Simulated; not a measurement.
Energy landscape near a BaAlSn structure

All numbers below come from an electronic-structure code, DFT PBEsol, scalar-relativistic, plane waves, PAW.

Settings: cutoff 420 eV, Γ-centred mesh 12×12×8 on the computed 3-atom cell, Gaussian smearing of 0.10 eV; no spin polarisation.

Reference cell:

```yaml
crystal:
  lattice:
    - [4.69650, 0.00000, 0.00000]
    - [-2.34825, 4.06729, 0.00000]
    - [0.00000, 0.00000, 5.17744]
  atoms:
    - { symbol: Ba, position: [0.66667, 0.33333, 0.00000] }
    - { symbol: Al, position: [0.00000, 0.00000, 0.50000] }
    - { symbol: Sn, position: [0.33333, 0.66667, 0.50000] }
```

Each variant moves atoms of this cell by the vectors given, if any (Å), and then applies a symmetric strain (tensor components, Cartesian axes). The reference cell isn't relaxed at this level. Energies are per atom at zero smearing, counted from the lowest variant. Pressure is positive in compression.

1. strain (xx yy zz yz xz xy, %) -2.14 -2.14 -3.64 0.00 0.00 0.00; moves: Ba1 (0.000, 0.000, 0.138); Al2 (0.000, 0.000, -0.097); Sn3 (0.000, 0.000, -0.040)
2. strain (xx yy zz yz xz xy, %) 2.34 2.34 3.84 0.00 0.00 0.00
3. strain (xx yy zz yz xz xy, %) -3.27 -3.27 -4.77 0.00 0.00 0.00
4. strain (xx yy zz yz xz xy, %) -1.31 -1.31 -7.31 0.00 0.00 0.00
5. strain (xx yy zz yz xz xy, %) 1.78 1.78 -1.22 0.00 0.00 0.00

```json
{"result": "A", "ΔE (meV/atom)": "2.0", "P (GPa)": "2.92", "largest force (eV/Å)": "0.00"}
{"result": "B", "ΔE (meV/atom)": "54.6", "P (GPa)": "-4.19", "largest force (eV/Å)": "0.00"}
{"result": "C", "ΔE (meV/atom)": "9.2", "P (GPa)": "1.40", "largest force (eV/Å)": "0.63"}
{"result": "D", "ΔE (meV/atom)": "0.0", "P (GPa)": "1.58", "largest force (eV/Å)": "0.00"}
{"result": "E", "ΔE (meV/atom)": "15.4", "P (GPa)": "-2.98", "largest force (eV/Å)": "0.00"}
```

(1) Which variant gave which result?

Answers

(1) A is 3, B is 2, C is 1, D is 4, E is 5. The pressure falls as the cell grows: from the smallest volume to the largest the variants are 3, 4, 1, 5, 2.

Time and hardware: 5 timed runs behind this (PBEsol single point; inputs of 3 atoms) needed 36 to 52 s of wall time each (median 41 s), on one thread (processor not recorded). Launch command: `dft run input.yaml --threads 1 --pin off --max-ram 1331MiB --backend cpu --events-out ev --progress --plain --runs-dir out`. The program was a development build.
